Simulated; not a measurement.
# CuPd (R-3m): reference runs

Aim: a first look at CuPd with PBEsol, on the cell as given and on a disturbed one.

Everything below comes from runs of the program. Logs are shortened: lines on timing, memory, paths and dates and some standing lists are left out, and cuts for length are marked.

## (1) The structure

The structure is trigonal, space group R-3m (No. 166). The conventional cell has a = 2.709 Å, b = 2.709 Å, c = 12.657 Å, α = 90.00°, β = 90.00°, γ = 120.00°. Pd (site symmetry -3m) is surrounded by 6 Cu at 2.63 Å and 6 Pd at 2.71 Å. Cu (site symmetry -3m) has 6 Pd at 2.63 Å and 6 Cu at 2.71 Å as nearest neighbours.

The cell comes from a database or a generator and needn't be the stable form of this composition.

## (2) Single point, PBEsol

input.yaml reads:

```yaml
crystal:
  lattice:
    - [1.3545766024, 0.782065166, 4.2189548006]
    - [-1.3545766024, 0.782065166, 4.2189548006]
    - [0.0, -1.5641303321, 4.2189548006]
  atoms:
    - { symbol: Pd, position: [0.5, 0.5, 0.5] }
    - { symbol: Cu, position: [0.0, 0.0, 0.0] }
hamiltonian:
  xc: pbesol
  pseudopotentials: { kind: paw }
kpoints:
  mp_grid: { grid: [11, 11, 11] }
scf:
  occupations: { method: fermi_dirac, width: 0.05 }
output:
  forces: true
  stress: true
  eigenvalues: true
```

Potentials or basis: built-in PAW.

Run with:

```console
$ dft run input.yaml --threads 2 --pin off --max-ram 5632MiB --backend cpu --events-out ev --progress --plain --runs-dir out
```

The program printed:

```text
Warning: RAYON_NUM_THREADS=2 ignored (pool sized by the plan → 2); use --threads N
basis.fft_grid_basis auto: the FFT boxes are laid along the combinations [[1, 0, -1], [0, 1, -1], [0, 0, 1]] of the cell's own vectors, 2.709, 2.709 and 4.500 Å long. The dense box has 20×20×32 points. Along the cell's own vectors, as sized, it would have 32×32×32, 2.56 times as many. Of the 12 symmetry operations that the crystal satisfies within crystal.symmetry.tolerance (time reversal apart; of a slab, those that keep its plane) the dense box along the cell's own vectors carries 12, and the one as laid loses 8 of those. basis.fft_grid_basis: typed keeps the cell's own vectors: state it where this run's energies or levels are differenced outside the engine with another run's, or held beside a run that keeps those vectors.
Engine: dft, aarch64-unknown-linux-gnu
Pseudopotentials: kind: paw
Pseudopotential: Pd, paw, valence charge 18, recommended cutoff 420 eV (normal), Pd.paw
Pseudopotential: Cu, paw, valence charge 19, recommended cutoff 420 eV (normal), Cu.paw
Functional definition: PBEsol
  exchange = pbesol_x
  correlation = pbesol_c
Crystal: 2 atoms, lattice volume = 26.817 Å³
Basis set: ecut = 420 eV, 537 PW (Γ), FFT grids on a1−a3, a2−a3, a3, exchange–correlation on 40×40×64 points (8 copies of the dense FFT grid, shifted against one another)
Bands: 23, of which v1, the nominal top of the filled ones, is band 19 counted from 1 (18 counted from 0)
Symmetry: 12 space group operations
Space group: R-3m (ITA 166), of the structure as read, at distance tolerance 3.0e-5 Å
k-points: 146 of 1331
Non-local potential: Pd, projectors of the file, l = 0: 2, l = 1: 2, l = 2: 2, l = 3: 1
Non-local potential: Cu, projectors of the file, l = 0: 3, l = 1: 2, l = 2: 3, l = 3: 1
PAW form: soft (Blöchl's): semilocal exchange-correlation on the pseudo side does not see the compensation charge
PAW frozen core: Pd, regenerated for the run's functional, and the local potential with it (the file was generated under x = pbe(κ = 0.804, μ = 0.2195149727645171), c = pbe(β = 0.06672455060314922))
PAW frozen core: Cu, regenerated for the run's functional, and the local potential with it (the file was generated under x = pbe(κ = 0.804, μ = 0.2195149727645171), c = pbe(β = 0.06672455060314922))
PAW one-centre angular grid: Pd, 590 points (default); XC on 64 Gauss nodes
PAW one-centre angular grid: Cu, 590 points (default); XC on 64 Gauss nodes
Initial density: superposition of atomic densities (neutral atoms: chi_scale 0, normalization atom), corrected by the library's trained network
Initial wavefunctions: pseudopotential atomic-orbital guess
Functional: x = pbesol(κ = 0.804, μ = 0.12345679012345678), c = pbesol(β = 0.046)
SCF iter   1: F=—  HF=-13495.603292 eV  |F-HF|=—  |Δ(HF+E_count)|=         —  Δρ=1.44e-2  dr2=5.01e-2  ethr=1.77e-3  ⟨swp⟩=5.9  Hψ=13536  notcnv=0
preconditioner: auto → Kerker (q_TF=auto, 2.879 Å⁻¹)  [metal: Δε(μ)=0.073 eV  Ē_g=10.607 eV  σ=0.050 eV  W_gap=0.32  n_scr=14 (ndim 8)  ℏωp=32.9 eV  f_vac=0.000  D(μ)=0.67/eV (n_scr^D=2)]
SCF iter   2: F=—  HF=-13495.594181 eV  |F-HF|=—  |Δ(HF+E_count)|=   9.11e-3  Δρ=4.96e-3  dr2=1.12e-2  ethr=1.35e-4  ⟨swp⟩=2.8  Hψ=6759  notcnv=0  defer=27
SCF iter   3: F=—  HF=-13495.592632 eV  |F-HF|=—  |Δ(HF+E_count)|=   1.55e-3  Δρ=1.96e-3  dr2=1.55e-3  ethr=3.03e-5  ⟨swp⟩=1.0  Hψ=3332  notcnv=0  defer=27
SCF iter   4: F=—  HF=-13495.592291 eV  |F-HF|=—  |Δ(HF+E_count)|=   3.41e-4  Δρ=6.79e-4  dr2=3.20e-4  ethr=4.18e-6  ⟨swp⟩=1.9  Hψ=4468  notcnv=0  defer=27
SCF iter   5: F=—  HF=-13495.592215 eV  |F-HF|=—  |Δ(HF+E_count)|=   7.61e-5  Δρ=2.35e-4  dr2=3.01e-5  ethr=8.65e-7  ⟨swp⟩=1.0  Hψ=3351  notcnv=0  defer=27
SCF iter   6: F=—  HF=-13495.592200 eV  |F-HF|=—  |Δ(HF+E_count)|=   1.49e-5  Δρ=5.25e-5  dr2=8.53e-7  ethr=8.13e-8  ⟨swp⟩=2.4  Hψ=4812  notcnv=0  defer=27
SCF iter   7: F=-13495.592200 eV  HF=-13495.592200 eV  |F-HF|=4.12e-8  |Δ(HF+E_count)|=   1.90e-7  Δρ=2.38e-5  dr2=9.79e-8  ethr=2.70e-10  ⟨swp⟩=5.5  Hψ=14477  notcnv=0
SCF 1 converged in 7 iterations: F = -13495.592200 eV  dr2 = 9.79e-8
SCF converged after 7 iterations
Free energy (F): -13495.592200 eV
Harris-Foulkes:  -13495.592200 eV  (|F-HF|=4.12e-8)
Internal energy: -13495.586015 eV  (E = F + TS)
E sigma→0 (E₀):  -13495.589107 eV
Entropy (-TS):   -0.006185 eV (-3.092 meV/atom)
Fermi energy:    17.927215 eV
--- Per-component energies (eV) ---
  E_band       = -495.444693
  E_kinetic    = 814.039251
  E_local      = -5910.453571  (includes V_loc(G=0)·N_el)
  E_nonlocal   = 613.350095
  E_hartree    = 2548.806976
  E_xc         = -256.487536
  E_vxc        = -326.270844  (∫ρ·V_xc dr)
  E_paw        = -5313.666427  (= ΣΔE_a)
  E_vpaw       = -783.731824  (= ΣTr[D̂ρ^β])
  E_aug_tail   = 0.000480  (compensation charges beyond the density's cutoff)
  E_ewald      = -5991.684010
  E_core_change = 0.508726  (= ΣΔE_core)
  E_smearing   = -0.006185  (= −TS)
  E_closure    = 0.000000  (closes the sum)
  Σ components = -13495.592200   (vs F -13495.592200, Δ=0.00e0)
--- Forces (eV/Å), atoms counted from 1 ---
  atom   1  Pd     0.00000000     0.00000000     0.00000000
  atom   2  Cu     0.00000000    -0.00000000     0.00000000
  max |Σ_I F_I| component: 1.26e-29 eV/Å
--- Stress (GPa, compression-positive) ---
       -4.368697       0.000000       0.000000
        0.000000      -4.368697      -0.000000
        0.000000      -0.000000      -3.307533
  P = ⅓ Tr σ = -4.0150 GPa (-40.150 kbar)
--- Band table (eV; the first three rows and the last of 146) ---
  k-point 0: bands = ["-93.6548", "-66.1732", "-51.2130", "-51.1512", "-51.1512", "-31.8727", "-31.7457", "-31.7457", "9.8668", "12.8346", "14.9373", "14.9373", "15.4198", "15.4198", "15.6284", "16.4491", "16.4491", "17.5360", "17.5360", "18.5413", "24.4320", "35.0516", "37.4114"]
  k-point 1: bands = ["-93.6544", "-66.1696", "-51.2126", "-51.1545", "-51.1521", "-31.8688", "-31.7759", "-31.7530", "10.1284", "13.0216", "14.8230", "15.0859", "15.3110", "15.4819", "15.6769", "16.3687", "16.4827", "16.7155", "17.4728", "19.5977", "24.5351", "34.7472", "35.8846"]
  k-point 2: bands = ["-93.6536", "-66.1599", "-51.2115", "-51.1633", "-51.1543", "-31.8583", "-31.8566", "-31.7727", "10.8717", "13.4753", "14.5888", "14.9596", "15.4259", "15.6959", "15.7738", "15.8771", "16.2840", "16.6167", "17.3017", "21.0602", "24.9590", "31.6048", "35.3617"]
  k-point 145: bands = ["-93.6544", "-66.1697", "-51.2122", "-51.1545", "-51.1521", "-31.8711", "-31.7760", "-31.7531", "12.0213", "12.2920", "14.7802", "14.9460", "15.4046", "15.4929", "15.7540", "15.8291", "16.1898", "16.3473", "16.9518", "17.1720", "31.6615", "33.8420", "35.0581"]
```

It took 2 s on 2 threads of Arm Neoverse V2, shared host; peak memory 0.36 GiB.

What came out:

| Quantity | Value |
| --- | --- |
| Free energy | -13495.5922 eV |
| Pressure | -4.0 GPa |
| Band gap on the k mesh | none (metal or under the smearing width) |

Stress tensor (GPa, compression positive):
```
-4.37  0.00  0.00
 0.00 -4.37  0.00
 0.00  0.00 -3.31
```

Caveat: the PAW data sets come from PBE, with cores solved anew for the run's functional, which leaves a small shift of forces and pressure.

## (3) Single point, PBEsol (atoms moved at random, drawn with an rms of 0.05 Å)

Changes to input.yaml since step 2:

```diff
@@ -6,4 +6,4 @@
   atoms:
-    - { symbol: Pd, position: [0.5, 0.5, 0.5] }
-    - { symbol: Cu, position: [0.0, 0.0, 0.0] }
+    - { symbol: Pd, position: [0.481549, 0.521289, 0.493725] }
+    - { symbol: Cu, position: [0.010845, -0.007512, -0.006555] }
 hamiltonian:
@@ -19 +19,5 @@
   eigenvalues: true
+  write_density: true
+  write_potential: true
+  elf: true
+  volumetric_format: npy
```

Potentials or basis: built-in PAW.

Run with:

```console
$ dft run input.yaml --threads 2 --pin off --max-ram 5632MiB --backend cpu --events-out ev --progress --plain --runs-dir out
```

The program printed:

```text
Warning: RAYON_NUM_THREADS=2 ignored (pool sized by the plan → 2); use --threads N
basis.fft_grid_basis auto: the FFT boxes are laid along the combinations [[1, -1, 0], [0, 1, 0], [0, -1, 1]] of the cell's own vectors, 2.709, 4.500 and 2.709 Å long. The dense box has 20×32×20 points. Along the cell's own vectors, as sized, it would have 32×32×32, 2.56 times as many. basis.fft_grid_basis: typed keeps the cell's own vectors: state it where this run's energies or levels are differenced outside the engine with another run's, or held beside a run that keeps those vectors. Those combinations have planes normal to reciprocal vector 3, as the cell's own vectors have. Each planar average written beside output.write_density, output.write_potential has a row for each plane of the box: 20. The volumetric files lie along those combinations, not along the cell's own vectors: a cube or XSF file states them, and fields.json those of NumPy files.
[... 4 set-up lines as earlier in the session ...]
[... 58 lines left out ...]
       -0.004277      -4.320439      -0.185216
        0.001709      -0.185216      -3.002425
  P = ⅓ Tr σ = -3.8940 GPa (-38.940 kbar)
--- Band table (eV; the first three rows and the last of 666) ---
  k-point 0: bands = ["-93.6552", "-66.1725", "-51.2135", "-51.1518", "-51.1515", "-31.8731", "-31.7447", "-31.7446", "9.8672", "12.8371", "14.9406", "14.9449", "15.4220", "15.4275", "15.6205", "16.4416", "16.4457", "17.5213", "17.5310", "18.5431", "24.4333", "35.0635", "37.4245"]
  k-point 1: bands = ["-93.6548", "-66.1689", "-51.2131", "-51.1548", "-51.1526", "-31.8692", "-31.7749", "-31.7520", "10.1288", "13.0238", "14.8250", "15.0945", "15.3129", "15.4902", "15.6670", "16.3652", "16.4760", "16.7131", "17.4612", "19.5969", "24.5366", "34.7489", "35.8889"]
  k-point 2: bands = ["-93.6540", "-66.1592", "-51.2120", "-51.1636", "-51.1549", "-31.8590", "-31.8554", "-31.7716", "10.8722", "13.4761", "14.5890", "14.9602", "15.4386", "15.6948", "15.7644", "15.8760", "16.2849", "16.6103", "17.2978", "21.0587", "24.9611", "31.6046", "35.3008"]
  k-point 665: bands = ["-93.6513", "-66.1278", "-51.2086", "-51.1921", "-51.1620", "-32.1119", "-31.8348", "-31.8247", "12.9290", "13.4599", "14.5341", "14.8907", "15.3738", "15.7617", "15.9525", "16.4363", "16.7679", "18.0101", "19.0264", "21.5403", "24.1184", "28.8212", "30.9187"]
```

v_z.tsv:

```text
# z_ang	v_es[eV]	v_tot[eV]
# format = dft-planar-average/11
# xc	pbesol
# density_cutoff_ev	1680
# datasets	Pd=:simpson_from_first_knot:soft:shift=-946360	Cu=:simpson_from_first_knot:soft:shift=-1116002
# lattice	1.354576602	0.782065166	4.218954801
# lattice	-1.354576602	0.782065166	4.218954801
# lattice	0.000000000	-1.564130332	4.218954801
# sites	2
# site	46	-0.053830874	0.012034419	6.313931653
# site	29	0.024865963	0.012859498	-0.013593472
0.000000	1.014700e1	-2.204863e0
0.224978	1.019646e1	-2.152231e0
0.449956	1.022055e1	-2.140021e0
0.674935	1.013241e1	-2.284930e0
0.899913	1.001881e1	-2.503793e0
1.124891	9.939767e0	-2.711520e0
[... 12 lines left out ...]
4.049608	1.021578e1	-2.141560e0
4.274587	1.017610e1	-2.174710e0
```

Wall time 21 s (2 threads of Arm Neoverse V2, shared host); peak memory 0.66 GiB.

Results:

```
Free energy            : -13495.5862 eV
Pressure               : -3.9 GPa
Largest force          : 0.153 eV/Å
Band gap on the k mesh : none (metal or under the smearing width)
```

Forces on the atoms (eV/Å):
```
Pd   0.153  0.002  0.008
Cu  -0.153 -0.002 -0.008
```

Stress tensor (GPa, compression positive):
```
-4.36  0.00  0.00
 0.00 -4.32 -0.19
 0.00 -0.19 -3.00
```

Levels at points of the mesh, in eV from the Fermi level:
```
           k point  band 15  band 16  band 17  band 18  band 19  band 20  band 21  band 22
(0.00, 0.00, 0.00)    -2.31    -1.49    -1.48    -0.41    -0.40     0.61     6.50    17.13
```

Caveat: the PAW data sets come from PBE, with cores solved anew for the run's functional, which leaves a small shift of forces and pressure.
